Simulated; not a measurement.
# MnPt3 (Pm-3m): reference runs

Reference runs on MnPt3: the cell as given and a disturbed copy, then over a range of volumes.

Program: an electronic-structure code. These are calculated values, not measurements. Logs are shortened: lines on timing, memory, paths and dates and some standing lists are left out, and cuts for length are marked.

### Step 1. Starting point

Symmetry: Pm-3m, No. 221, cubic system. The conventional cell has a = 3.900 Å, b = 3.900 Å, c = 3.900 Å, α = 90.00°, β = 90.00°, γ = 90.00°. Pt (site symmetry 4/mmm) has 8 Pt at 2.76 Å and 4 Mn at 2.76 Å as nearest neighbours. Mn (site symmetry m-3m) is surrounded by 12 Pt at 2.76 Å.

### Step 2. Single point, PBE, collinear spin, ferromagnetic start

File input.yaml:

```yaml
crystal:
  lattice:
    - [3.9, 0.0, 0.0]
    - [0.0, 3.9, 0.0]
    - [0.0, 0.0, 3.9]
  atoms:
    - { symbol: Pt, position: [0.5, 0.5, 0.0] }
    - { symbol: Pt, position: [0.5, 0.0, 0.5] }
    - { symbol: Pt, position: [0.0, 0.5, 0.5] }
    - { symbol: Mn, position: [0.0, 0.0, 0.0], spin: 4.0 }
hamiltonian:
  xc: pbe
  pseudopotentials: { kind: paw }
magnetization:
  spin_polarized: true
kpoints:
  mp_grid: { grid: [7, 7, 7] }
scf:
  occupations: { method: fermi_dirac, width: 0.05 }
output:
  forces: true
  stress: true
  eigenvalues: true
```

Potentials or basis: built-in PAW.

Started as:

```
$ dft run input.yaml --threads 2 --pin off --max-ram 5632MiB --backend cpu --events-out ev --progress --plain --runs-dir out
```

Log:

```text
Warning: RAYON_NUM_THREADS=2 ignored (pool sized by the plan → 2); use --threads N
Engine: dft, x86_64-unknown-linux-gnu
Pseudopotentials: kind: paw
Pseudopotential: Pt, paw, valence charge 18, recommended cutoff 420 eV (normal), Pt.paw
Pseudopotential: Mn, paw, valence charge 15, recommended cutoff 420 eV (normal), Mn.paw
Functional definition: PBE
  parameter kappa = 0.804
  parameter beta = 0.06672455060314922
  exchange = pbe_x(kappa = kappa, mu = beta*pi^2/3)
  correlation = pbe_c(beta = beta)
Crystal: 4 atoms, lattice volume = 59.319 Å³
Basis set: ecut = 420 eV, 1189 PW (Γ), exchange–correlation on 54×54×54 points (8 copies of the dense FFT grid, shifted against one another)
Bands: 44, of which v1, the nominal top of the filled ones, is band 35 counted from 1 (34 counted from 0)
Symmetry: 48 space group operations
Space group: Pm-3m (ITA 221), of the structure as read, at distance tolerance 3.9e-5 Å
Magnetic group: BNS 221.92 (UNI 1594), of the structure as read, at distance tolerance 3.9e-5 Å
k-points: 20 of 343
Non-local potential: Pt, projectors of the file, l = 0: 3, l = 1: 2, l = 2: 2, l = 3: 1
Non-local potential: Mn, projectors of the file, l = 0: 3, l = 1: 2, l = 2: 3, l = 3: 1
PAW form: soft (Blöchl's): semilocal exchange-correlation on the pseudo side does not see the compensation charge
PAW one-centre angular grid: Pt, 590 points (default); XC on 64 Gauss nodes
PAW one-centre angular grid: Mn, 590 points (default); XC on 64 Gauss nodes
Initial density: superposition of atomic densities (chi_scale 0.1, normalization cell, long waves kept (reshape's long-wave potential 0.00 eV rms))
Starting moments: Σ|m| = 4 μB on 1 of 4 sites
Initial wavefunctions: pseudopotential atomic-orbital guess
Functional: x = pbe(κ = 0.804, μ = 0.2195149727645171), c = pbe(β = 0.06672455060314922)
SCF iter   1: F=—  HF=-41471.925630 eV  |F-HF|=—  |Δ(HF+E_count)|=         —  Δρ=1.05e-1 (↑8.32e-2 ↓1.05e-1)  dr2=3.07e1  dr2_m=1.04e-1  M=4.050 μB ∫|m|=4.118 μB  β_m=0.30  ethr=3.10e-3  ⟨swp⟩=5.7  Hψ=5652  notcnv=0  defer=9
Mixer restart at iter 1: flushing history
preconditioner: auto → Kerker (q_TF=auto, 2.798 Å⁻¹)  [metal: Δε(μ)=0.040 eV  Ē_g=8.176 eV  σ=0.050 eV  W_gap=0.19  n_scr=26 (ndim 8)  ℏωp=29.3 eV  f_vac=0.000  D(μ)=2.58/eV (n_scr^D=26)]
spin=Collinear: Kerker preconditioning applied to the charge; magnetization (m = ρ↑ − ρ↓) channel mixes plain (no charge-response kernel on spin).
SCF iter   2: F=—  HF=-41470.598816 eV  |F-HF|=—  |Δ(HF+E_count)|=    1.33e0  Δρ=5.27e-2 (↑3.91e-2 ↓5.27e-2)  dr2=8.33e0  dr2_m=3.16e-2  M=4.085 μB ∫|m|=4.215 μB  β_m=0.42  ethr=3.10e-3  ⟨swp⟩=2.9  Hψ=3402  notcnv=0  defer=69
SCF iter   3: F=—  HF=-41469.359884 eV  |F-HF|=—  |Δ(HF+E_count)|=    1.24e0  Δρ=1.42e-2 (↑1.26e-2 ↓1.42e-2)  dr2=7.35e-1  dr2_m=1.17e-2  M=4.168 μB ∫|m|=4.357 μB  β_m=0.50  ethr=3.10e-3  ⟨swp⟩=2.2  Hψ=2997  notcnv=0  defer=77
SCF iter   4: F=—  HF=-41469.226086 eV  |F-HF|=—  |Δ(HF+E_count)|=   1.34e-1  Δρ=8.86e-3 (↑7.11e-3 ↓8.86e-3)  dr2=8.92e-2  dr2_m=5.53e-3  M=4.215 μB ∫|m|=4.435 μB  β_m=0.75  ethr=1.06e-3  ⟨swp⟩=2.1  Hψ=2380  notcnv=0  defer=89
SCF iter   5: F=—  HF=-41469.278482 eV  |F-HF|=—  |Δ(HF+E_count)|=   5.24e-2  Δρ=4.77e-3 (↑2.36e-3 ↓4.77e-3)  dr2=2.86e-2  dr2_m=9.98e-4  M=4.226 μB ∫|m|=4.464 μB  β_m=0.87  ethr=1.29e-4  ⟨swp⟩=2.1  Hψ=2947  notcnv=0  defer=94
SCF iter   6: F=—  HF=-41469.282200 eV  |F-HF|=—  |Δ(HF+E_count)|=   3.72e-3  Δρ=2.02e-3 (↑2.02e-3 ↓7.36e-4)  dr2=9.79e-4  dr2_m=8.75e-4  M=4.232 μB ∫|m|=4.474 μB  β_m=0.94  ethr=4.14e-5  ⟨swp⟩=2.1  Hψ=3088  notcnv=0  defer=98
SCF iter   7: F=—  HF=-41469.282344 eV  |F-HF|=—  |Δ(HF+E_count)|=   1.45e-4  Δρ=7.86e-4 (↑2.75e-4 ↓7.86e-4)  dr2=1.69e-4  dr2_m=1.34e-4  M=4.231 μB ∫|m|=4.475 μB  β_m=0.83  ethr=1.42e-6  ⟨swp⟩=2.1  Hψ=2657  notcnv=0  defer=97
SCF iter   8: F=—  HF=-41469.282308 eV  |F-HF|=—  |Δ(HF+E_count)|=   3.63e-5  Δρ=1.48e-4 (↑1.27e-4 ↓1.48e-4)  dr2=1.03e-5  dr2_m=8.08e-6  M=4.230 μB ∫|m|=4.473 μB  β_m=0.91  ethr=2.45e-7  ⟨swp⟩=1.8  Hψ=2446  notcnv=0  defer=97
SCF iter   9: F=—  HF=-41469.282310 eV  |F-HF|=—  |Δ(HF+E_count)|=   1.70e-6  Δρ=5.04e-5 (↑5.04e-5 ↓1.60e-5)  dr2=2.19e-6  dr2_m=3.87e-7  M=4.229 μB ∫|m|=4.472 μB  β_m=0.96  ethr=1.49e-8  ⟨swp⟩=2.1  Hψ=2229  notcnv=0  defer=97
SCF iter  10: F=—  HF=-41469.282310 eV  |F-HF|=—  |Δ(HF+E_count)|=   1.08e-7  Δρ=1.31e-5 (↑1.31e-5 ↓6.08e-6)  dr2=2.95e-7  dr2_m=1.05e-8  M=4.229 μB ∫|m|=4.472 μB  β_m=0.98  ethr=3.17e-9  ⟨swp⟩=1.1  Hψ=1766  notcnv=0  defer=97
SCF iter  11: F=—  HF=-41469.282309 eV  |F-HF|=—  |Δ(HF+E_count)|=   2.78e-8  Δρ=1.27e-6 (↑1.10e-6 ↓1.27e-6)  dr2=1.90e-9  dr2_m=2.48e-10  M=4.229 μB ∫|m|=4.472 μB  β_m=0.99  ethr=4.28e-10  ⟨swp⟩=1.8  Hψ=2001  notcnv=0  defer=97
SCF iter  12: F=-41469.282309 eV  HF=-41469.282309 eV  |F-HF|=5.75e-10  |Δ(HF+E_count)|=  1.16e-10  Δρ=5.70e-7 (↑5.47e-7 ↓5.70e-7)  dr2=7.86e-10  dr2_m=2.25e-11  M=4.229 μB ∫|m|=4.472 μB  ethr=2.75e-12  ⟨swp⟩=7.1  Hψ=6382  notcnv=0
SCF 1 converged in 12 iterations: F = -41469.282309 eV  dr2 = 7.86e-10
SCF converged after 12 iterations
Magnetization: 4.2292 μB (36.6146 up, 32.3854 down)
Absolute magnetization: 4.4745 μB (∫|ρ↑−ρ↓|, with the PAW one-centre terms)
Spin contamination: 0.2172 ħ² per cell (⟨S²⟩ above its minimum at these occupations)
Per-site moments (μB) at R_I (Å): [(0.15550976342524817, 1.1375580342338585), (0.1555097634252474, 1.1375580342338585), (0.15550976342524814, 1.1375580342338585), (3.760543742378093, 1.1375580342338585)]
Free energy (F): -41469.282309 eV
Harris-Foulkes:  -41469.282309 eV  (|F-HF|=5.75e-10)
Internal energy: -41469.259127 eV  (E = F + TS)
E sigma→0 (E₀):  -41469.270718 eV
Entropy (-TS):   -0.023182 eV (-5.796 meV/atom)
Fermi energy:    21.481942 eV
--- Per-component energies (eV) ---
  E_band       = -628.941506
  E_kinetic    = 2216.096465
  E_local      = -6259.922507  (includes V_loc(G=0)·N_el)
  E_nonlocal   = 845.218493
  E_hartree    = 2396.917818
  E_xc         = -899.619316
  E_vxc        = -1054.804645  (∫ρ·V_xc dr)
  E_paw        = -29665.395994  (= ΣΔE_a)
  E_vpaw       = -1169.364909  (= ΣTr[D̂ρ^β])
  E_aug_tail   = 0.000549  (compensation charges beyond the density's cutoff)
  E_ewald      = -10102.554636
  E_smearing   = -0.023182  (= −TS)
  E_closure    = -0.000000  (closes the sum)
  Σ components = -41469.282309   (vs F -41469.282309, Δ=0.00e0)
--- Forces (eV/Å), atoms counted from 1 ---
  atom   1  Pt     0.00000000    -0.00000000     0.00000000
  atom   2  Pt     0.00000000    -0.00000000     0.00000000
  atom   3  Pt     0.00000000    -0.00000000    -0.00000000
  atom   4  Mn    -0.00000000     0.00000000    -0.00000000
  max |Σ_I F_I| component: 1.97e-28 eV/Å
--- Stress (GPa, compression-positive) ---
        4.753263       0.000000       0.000000
       -0.000000       4.753263       0.000000
        0.000000       0.000000       4.753263
  P = ⅓ Tr σ = 4.7533 GPa (47.533 kbar)
--- Band table (eV; the first three rows and the last of 40) ---
  k-point 0 ↑: bands = ["-77.0405", "-77.0045", "-77.0045", "-59.5558", "-31.4460", "-31.4460", "-31.4460", "-31.2038", "-31.2038", "-31.2038", "-31.1066", "-31.1066", "-31.1066", "-28.2931", "-28.2931", "-28.2931", "11.6978", "14.4783", "15.0931", "15.0931", "15.2954", "15.2954", "15.2954", "18.1099", "18.1099", "18.1099", "19.8442", "19.8442", "21.0550", "21.0550", "21.2577", "21.2577", "21.2577", "21.5567", "22.0195", "22.0195", "22.0195", "23.2265", "23.2265", "23.2265", "29.8495", "29.8495", "31.5858", "32.4808"]
  k-point 1 ↑: bands = ["-77.0389", "-77.0060", "-77.0044", "-59.5558", "-31.4367", "-31.4367", "-31.4300", "-31.2065", "-31.2065", "-31.2044", "-31.1237", "-31.1131", "-31.1131", "-28.2945", "-28.2936", "-28.2936", "11.9619", "14.6468", "15.1708", "15.3012", "15.3918", "15.4515", "15.4515", "17.9604", "18.2169", "18.2169", "19.6913", "19.8994", "20.4927", "20.4927", "20.8094", "20.9484", "21.2549", "21.3354", "21.3718", "21.3718", "22.0201", "22.0807", "24.5152", "24.5152", "29.6977", "30.0248", "32.3092", "32.5132"]
  k-point 2 ↑: bands = ["-77.0347", "-77.0103", "-77.0044", "-59.5558", "-31.4131", "-31.4131", "-31.3852", "-31.2158", "-31.2158", "-31.2059", "-31.1709", "-31.1271", "-31.1271", "-28.2977", "-28.2948", "-28.2948", "12.7091", "15.0433", "15.3447", "15.6574", "15.8623", "15.9118", "15.9118", "17.5777", "18.4923", "18.4923", "19.1567", "19.1567", "19.2664", "20.0475", "20.0950", "20.2422", "20.4430", "20.6406", "20.6406", "20.9660", "21.2494", "22.0216", "26.4017", "26.4017", "29.3532", "29.4648", "31.7005", "31.7005"]
  k-point 19 ↓: bands = ["-76.9105", "-76.9087", "-76.9087", "-55.4513", "-31.4475", "-31.2389", "-31.2378", "-31.2378", "-31.0382", "-31.0382", "-30.9609", "-30.9609", "-30.9597", "-24.2739", "-24.2733", "-24.2733", "14.7799", "14.9877", "14.9877", "15.1019", "17.6487", "17.6487", "17.8473", "18.3446", "18.7243", "18.7243", "19.3611", "19.3611", "20.2122", "20.3636", "20.3636", "21.0756", "21.7287", "22.3656", "22.3656", "23.3687", "23.3687", "23.8503", "23.9423", "23.9423", "27.5038", "27.5038", "28.1656", "30.1068"]
```

It took 8.7 s on 2 threads of Intel Xeon at 2.50GHz (Skylake/Cascade Lake), shared host; peak memory 0.44 GiB.

Results:

- Free energy: -41469.2823 eV
- Pressure: 4.8 GPa
- Band gap on the k mesh: none (metal or under the smearing width)
- Net moment: 4.23 μB per cell
- Absolute moment: 4.47 μB per cell
- Site moments: Pt +0.16; Mn +3.76 μB

### Step 3. Single point, PBE, collinear spin, ferromagnetic start (atoms moved at random, drawn with an rms of 0.05 Å)

File input.yaml:

```yaml
crystal:
  lattice:
    - [3.9, 0.0, 0.0]
    - [0.0, 3.9, 0.0]
    - [0.0, 0.0, 3.9]
  atoms:
    - { symbol: Pt, position: [0.505081, 0.493453, 0.003496] }
    - { symbol: Pt, position: [0.503409, -0.014659, 0.503846] }
    - { symbol: Pt, position: [-0.005926, 0.501385, 0.507879] }
    - { symbol: Mn, position: [-0.000666, -0.005411, 0.012076], spin: 4.0 }
hamiltonian:
  xc: pbe
  pseudopotentials: { kind: paw }
magnetization:
  spin_polarized: true
kpoints:
  mp_grid: { grid: [7, 7, 7] }
scf:
  occupations: { method: fermi_dirac, width: 0.05 }
output:
  forces: true
  stress: true
  eigenvalues: true
```

Potentials or basis: built-in PAW.

Started as:

```
$ dft run input.yaml --threads 2 --pin off --max-ram 5632MiB --backend cpu --events-out ev --progress --plain --runs-dir out
```

Log:

```text
Warning: RAYON_NUM_THREADS=2 ignored (pool sized by the plan → 2); use --threads N
Engine: dft, x86_64-unknown-linux-gnu
Pseudopotentials: kind: paw
Pseudopotential: Pt, paw, valence charge 18, recommended cutoff 420 eV (normal), Pt.paw
Pseudopotential: Mn, paw, valence charge 15, recommended cutoff 420 eV (normal), Mn.paw
Functional definition: PBE
  parameter kappa = 0.804
  parameter beta = 0.06672455060314922
  exchange = pbe_x(kappa = kappa, mu = beta*pi^2/3)
  correlation = pbe_c(beta = beta)
Crystal: 4 atoms, lattice volume = 59.319 Å³
Basis set: ecut = 420 eV, 1189 PW (Γ), exchange–correlation on 54×54×54 points (8 copies of the dense FFT grid, shifted against one another)
Bands: 44, of which v1, the nominal top of the filled ones, is band 35 counted from 1 (34 counted from 0)
Symmetry: 1 space group operations
Space group: P1 (ITA 1), of the structure as read, at distance tolerance 3.9e-5 Å
Magnetic group: BNS 1.1 (UNI 1), of the structure as read, at distance tolerance 3.9e-5 Å
k-points: 172 of 343 (time reversal used)
Non-local potential: Pt, projectors of the file, l = 0: 3, l = 1: 2, l = 2: 2, l = 3: 1
Non-local potential: Mn, projectors of the file, l = 0: 3, l = 1: 2, l = 2: 3, l = 3: 1
PAW form: soft (Blöchl's): semilocal exchange-correlation on the pseudo side does not see the compensation charge
PAW one-centre angular grid: Pt, 590 points (default); XC on 64 Gauss nodes
PAW one-centre angular grid: Mn, 590 points (default); XC on 64 Gauss nodes
Initial density: superposition of atomic densities (chi_scale 0.1, normalization cell, long waves kept (reshape's long-wave potential 0.00 eV rms))
Starting moments: Σ|m| = 4 μB on 1 of 4 sites
Initial wavefunctions: pseudopotential atomic-orbital guess
Functional: x = pbe(κ = 0.804, μ = 0.2195149727645171), c = pbe(β = 0.06672455060314922)
SCF iter   1: F=—  HF=-41471.876654 eV  |F-HF|=—  |Δ(HF+E_count)|=         —  Δρ=1.06e-1 (↑8.32e-2 ↓1.06e-1)  dr2=3.07e1  dr2_m=1.04e-1  M=4.043 μB ∫|m|=4.111 μB  β_m=0.30  ethr=3.10e-3  ⟨swp⟩=5.7  Hψ=48790  notcnv=0  defer=119
[... 19 lines left out ...]
Spin contamination: 0.2191 ħ² per cell (⟨S²⟩ above its minimum at these occupations)
Per-site moments (μB) at R_I (Å): [(0.15631938646683283, 1.1201490484224454), (0.15677537786444343, 1.1087332000253187), (0.1566085913068191, 1.1087332000253187), (3.747901619295617, 1.1236688214330341)]
Free energy (F): -41469.244927 eV
Harris-Foulkes:  -41469.244927 eV  (|F-HF|=2.40e-10)
Internal energy: -41469.221502 eV  (E = F + TS)
E sigma→0 (E₀):  -41469.233214 eV
Entropy (-TS):   -0.023425 eV (-5.856 meV/atom)
Fermi energy:    21.484176 eV
--- Per-component energies (eV) ---
  E_band       = -629.055417
  E_kinetic    = 2216.290545
  E_local      = -6265.812258  (includes V_loc(G=0)·N_el)
  E_nonlocal   = 845.251268
  E_hartree    = 2399.752327
  E_xc         = -899.668093
  E_vxc        = -1054.869971  (∫ρ·V_xc dr)
  E_paw        = -29665.428554  (= ΣΔE_a)
  E_vpaw       = -1169.418698  (= ΣTr[D̂ρ^β])
  E_aug_tail   = 0.000551  (compensation charges beyond the density's cutoff)
  E_ewald      = -10099.607288
  E_smearing   = -0.023425  (= −TS)
  E_closure    = 0.000000  (closes the sum)
  Σ components = -41469.244927   (vs F -41469.244927, Δ=0.00e0)
--- Forces (eV/Å), atoms counted from 1 ---
  atom   1  Pt    -0.40795101    -0.23843048     0.14819925
  atom   2  Pt    -0.34508432     0.74082125     0.09396808
  atom   3  Pt     0.62601847    -0.57286352    -0.07433880
  atom   4  Mn     0.12701884     0.07047320    -0.16783234
  max |Σ_I F_I| component: 3.81e-6 eV/Å
--- Stress (GPa, compression-positive) ---
        5.267617      -0.271647      -0.112268
       -0.271647       5.128462      -0.045922
       -0.112268      -0.045922       5.068810
  P = ⅓ Tr σ = 5.1550 GPa (51.550 kbar)
--- Band table (eV; the first three rows and the last of 344) ---
  k-point 0 ↑: bands = ["-77.0425", "-77.0067", "-77.0046", "-59.5516", "-31.4548", "-31.4490", "-31.4462", "-31.2068", "-31.2055", "-31.2039", "-31.1076", "-31.1073", "-31.1069", "-28.2895", "-28.2890", "-28.2885", "11.6969", "14.4721", "15.0887", "15.0938", "15.2849", "15.2914", "15.2967", "18.1019", "18.1057", "18.1190", "19.8374", "19.8422", "21.0422", "21.0476", "21.2517", "21.2581", "21.2601", "21.5503", "22.0064", "22.0128", "22.0185", "23.2328", "23.2412", "23.2536", "29.8362", "29.8423", "31.5646", "32.4921"]
  k-point 1 ↑: bands = ["-77.0410", "-77.0068", "-77.0060", "-59.5516", "-31.4466", "-31.4372", "-31.4321", "-31.2116", "-31.2085", "-31.2018", "-31.1243", "-31.1137", "-31.1135", "-28.2905", "-28.2899", "-28.2890", "11.9609", "14.6402", "15.1659", "15.3007", "15.3855", "15.4415", "15.4549", "17.9578", "18.2089", "18.2235", "19.6808", "19.8934", "20.4870", "20.4897", "20.8021", "20.9470", "21.2527", "21.3228", "21.3784", "21.3857", "22.0157", "22.0908", "24.5166", "24.5308", "29.6867", "30.0240", "32.2757", "32.5283"]
  k-point 2 ↑: bands = ["-77.0369", "-77.0102", "-77.0066", "-59.5516", "-31.4248", "-31.4136", "-31.3870", "-31.2226", "-31.2176", "-31.2014", "-31.1703", "-31.1278", "-31.1276", "-28.2936", "-28.2911", "-28.2902", "12.7080", "15.0379", "15.3384", "15.6499", "15.8539", "15.9009", "15.9195", "17.5775", "18.4805", "18.4942", "19.0883", "19.1568", "19.3261", "20.0397", "20.0716", "20.2600", "20.4312", "20.6532", "20.6627", "20.9663", "21.2520", "22.0212", "26.4002", "26.4135", "29.3451", "29.4716", "31.7032", "31.7087"]
  k-point 171 ↓: bands = ["-76.9223", "-76.9112", "-76.9004", "-55.4494", "-31.3190", "-31.2229", "-31.1905", "-31.1518", "-31.1446", "-31.0550", "-31.0268", "-31.0231", "-31.0005", "-24.2757", "-24.2727", "-24.2723", "14.1518", "15.5086", "16.0499", "16.3414", "16.5538", "16.7659", "17.3449", "17.6506", "17.7463", "17.8644", "18.8043", "19.1187", "19.4254", "19.7985", "20.2048", "20.3587", "21.4977", "22.5615", "22.8521", "23.1315", "23.2136", "23.6519", "27.2018", "27.6023", "28.3016", "28.8093", "33.1146", "33.2017"]
```

Run time: 1.7 min. Hardware: 2 threads of Intel Xeon at 2.50GHz (Skylake/Cascade Lake), shared host; peak memory 0.84 GiB.

What came out:

* Free energy: -41469.2449 eV
* Pressure: 5.2 GPa
* Largest force: 0.852 eV/Å
* Band gap on the k mesh: none (metal or under the smearing width)
* Net moment: 4.23 μB per cell
* Absolute moment: 4.47 μB per cell
* Site moments: Pt +0.16; Mn +3.75 μB

Forces in eV/Å, atoms in the order of the input:
```
Pt  -0.408 -0.238  0.148
Pt  -0.345  0.741  0.094
Pt   0.626 -0.573 -0.074
Mn   0.127  0.070 -0.168
```

Stress tensor (GPa, compression positive):
```
 5.27 -0.27 -0.11
-0.27  5.13 -0.05
-0.11 -0.05  5.07
```

The run has no spin-orbit coupling, so splittings on Pt are missing.

### Step 4. Single point, PBE, collinear spin, ferromagnetic start, 13.94 Å³/atom (volume scaled by 0.94)

File input.yaml:

```yaml
crystal:
  lattice:
    - [3.820385824, 0.0, 0.0]
    - [0.0, 3.820385824, 0.0]
    - [0.0, 0.0, 3.820385824]
  atoms:
    - { symbol: Pt, position: [0.5, 0.5, 0.0] }
    - { symbol: Pt, position: [0.5, 0.0, 0.5] }
    - { symbol: Pt, position: [0.0, 0.5, 0.5] }
    - { symbol: Mn, position: [0.0, 0.0, 0.0], spin: 4.0 }
hamiltonian:
  xc: pbe
  pseudopotentials: { kind: paw }
magnetization:
  spin_polarized: true
kpoints:
  mp_grid: { grid: [7, 7, 7] }
scf:
  occupations: { method: fermi_dirac, width: 0.05 }
output:
  forces: true
  stress: true
  eigenvalues: true
```

Started as:

```
$ dft run input.yaml --threads 2 --pin off --max-ram 5632MiB --backend cpu --events-out ev --progress --plain --runs-dir out
```

Wall time 8.3 s (2 threads of Intel Xeon at 2.50GHz (Skylake/Cascade Lake), shared host); peak memory 0.43 GiB.

It converged, with:

| Item | Value |
| --- | --- |
| Free energy | -41468.9921 eV |
| Pressure | 22.4 GPa |
| Band gap on the k mesh | none (metal or under the smearing width) |
| Net moment | 4.20 μB per cell |
| Absolute moment | 4.40 μB per cell |
| Site moments | Pt +0.18; Mn +3.65 μB |

### Step 5. Single point, PBE, collinear spin, ferromagnetic start, 14.24 Å³/atom (volume scaled by 0.96)

input.yaml, as its differences from that of step 4:

```diff
@@ -2,5 +2,5 @@
   lattice:
-    - [3.820385824, 0.0, 0.0]
-    - [0.0, 3.820385824, 0.0]
-    - [0.0, 0.0, 3.820385824]
+    - [3.847290836, 0.0, 0.0]
+    - [0.0, 3.847290836, 0.0]
+    - [0.0, 0.0, 3.847290836]
   atoms:
```

Started as:

```
$ dft run input.yaml --threads 2 --pin off --max-ram 5632MiB --backend cpu --events-out ev --progress --plain --runs-dir out
```

Run time: 9.5 s. Hardware: 2 threads of Intel Xeon at 2.50GHz (Skylake/Cascade Lake), shared host; peak memory 0.43 GiB.

Results (log left out):

| Property | Result |
| --- | --- |
| Free energy | -41469.1333 eV |
| Pressure | 15.8 GPa |
| Band gap on the k mesh | none (metal or under the smearing width) |
| Net moment | 4.21 μB per cell |
| Absolute moment | 4.43 μB per cell |
| Site moments | Pt +0.17; Mn +3.69 μB |

(Continued in part 2 of 2.)
